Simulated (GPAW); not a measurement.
# TiAu (P-6m2) in GPAW: notebook, part 2 of 2

GPAW 26.7.0. The steps go on from the part before.

## Step 3: Relaxation of cell and atoms, PBEsol+D3

run.py

```python
from ase import Atoms
from ase.calculators.mixing import SumCalculator
from ase.filters import FrechetCellFilter
from ase.io import write
from ase.optimize import BFGS
from dftd3.ase import DFTD3
from gpaw import GPAW, PW, setup_paths

setup_paths.insert(0, '.')

atoms = Atoms(['Au', 'Ti'],
              cell=[[2.9864759274, 0.0, 0.0],
                    [-1.4932379637, 2.5863640209, 0.0],
                    [0.0, 0.0, 4.554018]],
              scaled_positions=[[0.3333333333, 0.6666666667, 0.5],
                                [0.0, 0.0, 0.0]],
              pbc=True)

calc = GPAW(mode=PW(600),
            xc='PBEsol',
            kpts={'size': (9, 9, 5), 'gamma': True},
            occupations={'name': 'fermi-dirac', 'width': 0.05},
            nbands=24,
            convergence={'density': 1e-05, 'forces': 0.0001},
            maxiter=150,
            txt='gpaw.txt')
atoms.calc = SumCalculator([calc, DFTD3(method='pbesol', damping='d3zero')])
opt = BFGS(FrechetCellFilter(atoms), trajectory='relax.traj', logfile='-')
done = opt.run(fmax=0.02, steps=60)
calc.write('gs.gpw')
write('result.traj', atoms)
print('Converged:', done)
print('Cell:', atoms.cell.cellpar().round(4))
print('Volume:', round(atoms.get_volume(), 4))
print(atoms.get_scaled_positions().round(5))
```

Potentials or basis: PAW data sets generated in the run's folder for this functional, pw.

Command:

```
$ gpaw-setup -f PBEsol Au Ti
$ OMP_NUM_THREADS=1 python run.py
```

gpaw.txt:

```text
__  _  _
 | _ |_)|_||  |
 |__||  | ||/\| - 26.7.0

Input parameters:
  mode=PW(ecut=600.0),
  convergence={'density': 1e-05, 'forces': 0.0001},
  kpts=MonkhorstPack(size=(9, 9, 5), gamma=True),
  maxiter=150,
  nbands=24,
  occupations=Occupations(name='fermi-dirac', width=0.05),
  xc=XC(name='PBEsol')

Diagonalizing LCAO Hamiltonian
Converting LCAO to pw mode

         Au

       Ti

Atoms  # Å, Bohr magnetons
|   | symbol |         x |        y |        z |    initial magnetic moments |
|---|--------|-----------|----------|----------|-----------------------------|
| 0 |     Au | -0.000000 | 1.724243 | 2.277009 | ( 0.0000,  0.0000,  0.0000) |
| 1 |     Ti |  0.000000 | 0.000000 | 0.000000 | ( 0.0000,  0.0000,  0.0000) |

Unit cell  # Å
| periodic |         x |        y |        z |  lengths |     angles |
|----------|-----------|----------|----------|----------|------------|
|      yes |  2.986476 | 0.000000 | 0.000000 | 2.986476 |  90.000000 |
|      yes | -1.493238 | 2.586364 | 0.000000 | 2.986476 |  90.000000 |
|      yes |  0.000000 | 0.000000 | 4.554018 | 4.554018 | 120.000000 |

Number of symmetries: 12
Symmetry operations  # r_c * U_cc + t_c -> r_c
|    | kind |            matrix            |
|----|------|------------------------------|
|  0 |  σ   |  1, 1, 0,  0,-1, 0,  0, 0, 1 |
|  1 |  C2  |  1, 1, 0,  0,-1, 0,  0, 0,-1 |
|  2 |  E   |  1, 0, 0,  0, 1, 0,  0, 0, 1 |
|  3 |  σ   |  1, 0, 0,  0, 1, 0,  0, 0,-1 |
|  4 |  C3  |  0, 1, 0, -1,-1, 0,  0, 0, 1 |
|  5 |  S3  |  0, 1, 0, -1,-1, 0,  0, 0,-1 |
|  6 |  σ   |  0,-1, 0, -1, 0, 0,  0, 0, 1 |
|  7 |  C2  |  0,-1, 0, -1, 0, 0,  0, 0,-1 |
|  8 |  σ   | -1, 0, 0,  1, 1, 0,  0, 0, 1 |
|  9 |  C2  | -1, 0, 0,  1, 1, 0,  0, 0,-1 |
| 10 |  C3  | -1,-1, 0,  1, 0, 0,  0, 0, 1 |
| 11 |  S3  | -1,-1, 0,  1, 0, 0,  0, 0,-1 |
[... 175 lines left out ...]
|          3 |       -23.865 |     2.000 |
|          4 |         0.425 |     2.000 |
|          5 |         2.957 |     2.000 |
|          6 |         4.342 |     2.000 |
|          7 |         4.342 |     2.000 |
|          8 |         5.293 |     2.000 |
[... 8 lines left out ...]
|         17 |        23.389 |     0.000 |
|         18 |        26.191 |     0.000 |
|        ... |               |           |
|         23 |        29.207 |     0.000 |

No gap
No difference between direct/indirect transitions

Stress tensor  # eV/Ang^3
|        x |        y |        z |
|----------|----------|----------|
| 0.039307 | 0.000000 | 0.000000 |
| 0.000000 | 0.039307 | 0.000000 |
| 0.000000 | 0.000000 | 0.041596 |

Forces  # eV/Ang
|        x |        y |       z |
|----------|----------|---------|
| -0.00000 | -0.00000 | 0.00000 |  # Au   0
|  0.00000 |  0.00000 | 0.00000 |  # Ti   1

Interpolating wave functions to new cell

         Au

       Ti

Atoms  # Å, Bohr magnetons
|   | symbol |         x |         y |         z |    initial magnetic moments |
|---|--------|-----------|-----------|-----------|-----------------------------|
| 0 |     Au | -0.000000 |  1.708779 |  2.257292 | ( 0.0000,  0.0000,  0.0000) |
| 1 |     Ti |  0.000000 | -0.000000 | -0.000000 | ( 0.0000,  0.0000,  0.0000) |

Unit cell  # Å
| periodic |         x |         y |         z |  lengths |     angles |
|----------|-----------|-----------|-----------|----------|------------|
|      yes |  2.959692 | -0.000000 |  0.000000 | 2.959692 |  90.000000 |
|      yes | -1.479846 |  2.563168 | -0.000000 | 2.959692 |  90.000000 |
|      yes |  0.000000 | -0.000000 |  4.514584 | 4.514584 | 120.000000 |

Number of symmetries: 12
Symmetry operations  # r_c * U_cc + t_c -> r_c
|    | kind |            matrix            |
|----|------|------------------------------|
|  0 |  σ   |  1, 1, 0,  0,-1, 0,  0, 0, 1 |
|  1 |  C2  |  1, 1, 0,  0,-1, 0,  0, 0,-1 |
|  2 |  E   |  1, 0, 0,  0, 1, 0,  0, 0, 1 |
|  3 |  σ   |  1, 0, 0,  0, 1, 0,  0, 0,-1 |
|  4 |  C3  |  0, 1, 0, -1,-1, 0,  0, 0, 1 |
|  5 |  S3  |  0, 1, 0, -1,-1, 0,  0, 0,-1 |
|  6 |  σ   |  0,-1, 0, -1, 0, 0,  0, 0, 1 |
|  7 |  C2  |  0,-1, 0, -1, 0, 0,  0, 0,-1 |
|  8 |  σ   | -1, 0, 0,  1, 1, 0,  0, 0, 1 |
|  9 |  C2  | -1, 0, 0,  1, 1, 0,  0, 0,-1 |
| 10 |  C3  | -1,-1, 0,  1, 0, 0,  0, 0, 1 |
| 11 |  S3  | -1,-1, 0,  1, 0, 0,  0, 0,-1 |
[... 172 lines left out ...]
|          3 |       -23.423 |     2.000 |
|          4 |         0.588 |     2.000 |
|          5 |         3.163 |     2.000 |
|          6 |         4.581 |     2.000 |
|          7 |         4.581 |     2.000 |
|          8 |         5.587 |     2.000 |
[... 8 lines left out ...]
|         17 |        23.861 |     0.000 |
|         18 |        26.733 |     0.000 |
|        ... |               |           |
|         23 |        29.972 |     0.000 |

No gap
No difference between direct/indirect transitions

Stress tensor  # eV/Ang^3
|        x |        y |        z |
|----------|----------|----------|
| 0.020385 | 0.000000 | 0.000000 |
| 0.000000 | 0.020385 | 0.000000 |
| 0.000000 | 0.000000 | 0.015888 |

Forces  # eV/Ang
|        x |        y |       z |
|----------|----------|---------|
| -0.00000 | -0.00000 | 0.00000 |  # Au   0
| -0.00000 |  0.00000 | 0.00000 |  # Ti   1

Interpolating wave functions to new cell

        Au

       Ti

Atoms  # Å, Bohr magnetons
|   | symbol |         x |         y |        z |    initial magnetic moments |
|---|--------|-----------|-----------|----------|-----------------------------|
| 0 |     Au | -0.000000 |  1.665481 | 2.209264 | ( 0.0000,  0.0000,  0.0000) |
| 1 |     Ti |  0.000000 | -0.000000 | 0.000000 | ( 0.0000,  0.0000,  0.0000) |
[... 476 lines left out ...]
        Au

       Ti

Atoms  # Å, Bohr magnetons
|   | symbol |         x |         y |        z |    initial magnetic moments |
|---|--------|-----------|-----------|----------|-----------------------------|
| 0 |     Au | -0.000000 |  1.666760 | 2.233540 | ( 0.0000,  0.0000,  0.0000) |
| 1 |     Ti |  0.000000 | -0.000000 | 0.000000 | ( 0.0000,  0.0000,  0.0000) |

Unit cell  # Å
| periodic |         x |         y |        z |  lengths |     angles |
|----------|-----------|-----------|----------|----------|------------|
|      yes |  2.886913 | -0.000000 | 0.000000 | 2.886913 |  90.000000 |
|      yes | -1.443457 |  2.500140 | 0.000000 | 2.886913 |  90.000000 |
|      yes |  0.000000 |  0.000000 | 4.467080 | 4.467080 | 120.000000 |

Number of symmetries: 12
Symmetry operations  # r_c * U_cc + t_c -> r_c
|    | kind |            matrix            |
|----|------|------------------------------|
|  0 |  σ   |  1, 1, 0,  0,-1, 0,  0, 0, 1 |
|  1 |  C2  |  1, 1, 0,  0,-1, 0,  0, 0,-1 |
|  2 |  E   |  1, 0, 0,  0, 1, 0,  0, 0, 1 |
|  3 |  σ   |  1, 0, 0,  0, 1, 0,  0, 0,-1 |
|  4 |  C3  |  0, 1, 0, -1,-1, 0,  0, 0, 1 |
|  5 |  S3  |  0, 1, 0, -1,-1, 0,  0, 0,-1 |
|  6 |  σ   |  0,-1, 0, -1, 0, 0,  0, 0, 1 |
|  7 |  C2  |  0,-1, 0, -1, 0, 0,  0, 0,-1 |
|  8 |  σ   | -1, 0, 0,  1, 1, 0,  0, 0, 1 |
|  9 |  C2  | -1, 0, 0,  1, 1, 0,  0, 0,-1 |
| 10 |  C3  | -1,-1, 0,  1, 0, 0,  0, 0, 1 |
| 11 |  S3  | -1,-1, 0,  1, 0, 0,  0, 0,-1 |
[... 1163 lines left out ...]
Stress tensor  # eV/Ang^3
|         x |         y |         z |
|-----------|-----------|-----------|
| -0.047014 |  0.000000 |  0.000000 |
|  0.000000 | -0.047014 |  0.000000 |
|  0.000000 |  0.000000 | -0.038187 |

Forces  # eV/Ang
|        x |        y |       z |
|----------|----------|---------|
| -0.00000 | -0.00000 | 0.00000 |  # Au   0
|  0.00000 |  0.00000 | 0.00000 |  # Ti   1

# Writing to gs.gpw (mode='')
```

What came out:

```yaml
Free_energy: -12.5304 eV
Relaxed_volume: 15.87 Å³/atom
Relaxed_cell: a = 2.821 Å, b = 2.821 Å, c = 4.607 Å, α = 90.00°, β = 90.00°, γ = 120.00°
Space_group_after_relaxing_to_0.05_Å: P-6m2 (No. 187)
Energy_gained_by_relaxing: 68.0 meV/atom
Ionic_steps: 9
Pressure_after_relaxing: 0.0 GPa
Band_gap_on_the_k_mesh: none (metal or under the smearing width)
Dispersion_energy_per_atom: -0.601 eV
```

The path:
```
step  energy change (eV)  largest force (eV/Å)  pressure (GPa)  volume (Å³)
   1              0.0000                0.0000          -11.36        35.18
   2             -0.0551                0.0000           -8.50        34.25
   3             -0.1069                0.0000            1.59        31.84
   4             -0.1112                0.0000            0.04        32.12
   5             -0.1154                0.0000           -0.81        32.24
   6             -0.1293                0.0000           -2.36        32.32
   7             -0.1350                0.0000           -1.65        32.06
   8             -0.1360                0.0000           -0.63        31.87
   9             -0.1359                0.0000            0.02        31.75
```

Final structure:
```xyz
2
Lattice="2.8206 0.0000 0.0000 -1.4103 2.4427 0.0000 0.0000 0.0000 4.6075" Properties=species:S:1:pos:R:3 pbc="T T T"
Au    0.0000    1.6285    2.3037
Ti    0.0000    0.0000    0.0000
```

Levels at points of the mesh, in eV from the Fermi level:
| k point | band 9 | band 10 | band 11 | band 12 | band 13 | band 14 | band 15 | band 16 |
| --- | --- | --- | --- | --- | --- | --- | --- | --- |
| (0.00, 0.00, 0.00) | -3.75 | -3.75 | -1.32 | -0.54 | 1.04 | 1.04 | 2.79 | 2.79 |

Caveat: with these Cu and Au data sets, volumes or pressures lay over 1.5 % or 2 GPa off other programs in two to four cells of ten; the real-space grid changes only in steps as the cell moves; pairwise dispersion overbinds metals, which lowers pressure and volume.

## Step 4: Relaxation of cell and atoms, PBEsol+D3(BJ)

run.py, as its differences from that of step 3:

```diff
@@ -26,3 +26,3 @@
             txt='gpaw.txt')
-atoms.calc = SumCalculator([calc, DFTD3(method='pbesol', damping='d3zero')])
+atoms.calc = SumCalculator([calc, DFTD3(method='pbesol', damping='d3bj')])
 opt = BFGS(FrechetCellFilter(atoms), trajectory='relax.traj', logfile='-')
```

Command:

```
$ gpaw-setup -f PBEsol Au Ti
$ OMP_NUM_THREADS=1 python run.py
```

The run converged. Its results:

- Free energy: -12.6578 eV
- Relaxed volume: 15.92 Å³/atom
- Relaxed cell: a = 2.835 Å, b = 2.835 Å, c = 4.575 Å, α = 90.00°, β = 90.00°, γ = 120.00°
- Space group after relaxing (to 0.05 Å): P-6m2 (No. 187)
- Energy gained by relaxing: 65.0 meV/atom
- Ionic steps: 9
- Pressure after relaxing: 0.0 GPa
- Band gap on the k mesh: none (metal or under the smearing width)
- Dispersion energy per atom: -0.662 eV

Stress tensor (GPa, compression positive):
```
-0.01  0.00  0.00
 0.00 -0.01  0.00
 0.00  0.00  0.08
```

Step by step:
```
step  energy change (eV)  largest force (eV/Å)  pressure (GPa)  volume (Å³)
   1              0.0000                0.0000          -11.96        35.18
   2             -0.0603                0.0000           -8.67        34.20
   3             -0.1099                0.0000            1.31        31.97
   4             -0.1130                0.0000           -0.02        32.20
   5             -0.1160                0.0000           -0.75        32.29
   6             -0.1247                0.0000           -2.01        32.35
   7             -0.1293                0.0000           -1.53        32.14
   8             -0.1303                0.0000           -0.47        31.92
   9             -0.1301                0.0000            0.02        31.84
```

Final structure:
```xyz
2
Lattice="2.8350 0.0000 0.0000 -1.4175 2.4551 0.0000 0.0000 0.0000 4.5749" Properties=species:S:1:pos:R:3 pbc="T T T"
Au    0.0000    1.6368    2.2875
Ti    0.0000    0.0000    0.0000
```

Levels at points of the mesh, in eV from the Fermi level:
| k point | band 8 | band 9 | band 10 | band 11 | band 12 | band 13 | band 14 | band 15 | band 16 | band 17 |
| --- | --- | --- | --- | --- | --- | --- | --- | --- | --- | --- |
| (0.00, 0.00, 0.00) | -5.19 | -3.79 | -3.79 | -1.26 | -0.44 | 1.01 | 1.01 | 2.73 | 2.73 | 6.80 |

Caveat: with these Cu and Au data sets, volumes or pressures lay over 1.5 % or 2 GPa off other programs in two to four cells of ten; the real-space grid changes only in steps as the cell moves; pairwise dispersion overbinds metals, which lowers pressure and volume. The run has no spin-orbit coupling, so splittings on Au are missing.

## Step 5: Overview

```tsv
level	gap on the mesh (eV)	pressure (GPa)	relaxed volume (Å³/atom)
PBEsol	none	0.0	16.65
PBEsol+D3	none	0.0	15.87
PBEsol+D3(BJ)	none	0.0	15.92
```

Alike in all rows: task relaxation of cell and atoms; potentials or basis PAW data sets generated in the run's folder for this functional, pw; no spin polarisation; cell relaxed; k mesh 9 × 9 × 5; cutoff (eV) 600; smearing fermi-dirac 0.05 eV.

Caveats: with these Cu and Au data sets, volumes or pressures lay over 1.5 % or 2 GPa off other programs in two to four cells of ten; the real-space grid changes only in steps as the cell moves; pairwise dispersion overbinds metals, which lowers pressure and volume (some runs).

Total energies depend on the potentials used, so only differences within one code and one set of settings carry meaning.
